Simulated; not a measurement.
BaAlBO₃F₂ (P-62c) from a database of computed structures, relaxed with r2SCAN. Space group P-62c (No. 190), hexagonal; conventional cell a = 4.887 Å, c = 9.372 Å, 12.11 Å³ an atom. Ba has 6 F at 2.87 Å and 6 O at 2.92 Å; Al has 3 O at 1.79 Å and 2 F at 1.84 Å; B has 3 O at 1.37 Å; O has 1 B at 1.37 Å and 1 Al at 1.79 Å and 2 Ba at 2.92 Å; F has 1 Al at 1.84 Å and 3 Ba at 2.87 Å.

```
CELL_PARAMETERS angstrom
4.88665 0.00000 0.00000
-2.44332 4.23196 0.00000
0.00000 0.00000 9.37167
ATOMIC_POSITIONS crystal
Ba 0.00000 0.00000 0.50000
Ba 0.00000 0.00000 0.00000
Al 0.66667 0.33333 0.75000
Al 0.33333 0.66667 0.25000
B 0.33333 0.66667 0.75000
B 0.66667 0.33333 0.25000
O 0.38286 0.05553 0.25000
O 0.32732 0.94447 0.75000
O 0.67268 0.61714 0.25000
O 0.61714 0.67268 0.75000
O 0.05553 0.38286 0.75000
O 0.94447 0.32732 0.25000
F 0.66667 0.33333 0.55383
F 0.33333 0.66667 0.44617
F 0.33333 0.66667 0.05383
F 0.66667 0.33333 0.94617
```

4 runs of the program on this cell differ in the functional (and in the settings that go with it). Levels are in eV from each run's valence top; v1 is the last filled band, c1 the first empty one.

Run A, mean stress 0.0 GPa (compression positive):
```
point     v2     v1    c1    c2
    Γ  -0.14  -0.14  7.20  8.38
    M  -0.14  -0.02  7.95  7.99
    K   0.00   0.00  8.12  8.12
    A  -0.32  -0.32  8.01  8.01
```

Run B, mean stress +0.1 GPa (compression positive):
```
point     v2     v1     c1     c2
    Γ  -0.10  -0.10   9.05  10.37
    M  -0.15  -0.02   9.93   9.96
    K  -0.01  -0.01  10.09  10.09
    A  -0.29  -0.29   9.90   9.90
```

Run C, mean stress +4.1 GPa (compression positive):
```
point     v2     v1    c1    c2
    Γ  -0.14  -0.14  6.43  7.67
    M  -0.15  -0.02  7.28  7.31
    K   0.00   0.00  7.46  7.46
    A  -0.31  -0.31  7.24  7.24
```

Run D, mean stress +0.2 GPa (compression positive):
```
point     v2     v1    c1    c2
    Γ  -0.10  -0.10  8.30  9.59
    M  -0.15  -0.02  9.16  9.18
    K  -0.01  -0.01  9.32  9.32
    A  -0.29  -0.29  9.14  9.14
```

Q: Match the runs to PBE, r2SCAN, HSE06, PBE0.

A: A is r2SCAN, B is PBE0, C is PBE, D is HSE06. In order of the gap: PBE 6.43, r2SCAN 7.20, HSE06 8.30, PBE0 9.05 eV.

Spin-unpolarised throughout; all numbers are computed.

Spin-orbit coupling is left out.

The stress of a hybrid is loosely converged in these runs.

The meshes of the hybrids are coarse, so their gaps aren't converged to the digits shown.

Wall-clock times with 16 atoms in the input: PBE band structure, 6.8 s; r2SCAN single point, 9.1 s; PBE relaxation, 27 s; r2SCAN relaxation, 30 s; HSE06 single point, 2.4 min; PBE0 single point, 3.3 min. They ran on one NVIDIA H100 GPU, with 2 threads of AMD EPYC 7R13 (Zen 3). Each time covers all that its run computed. The hosts were shared, and the program was a development build.
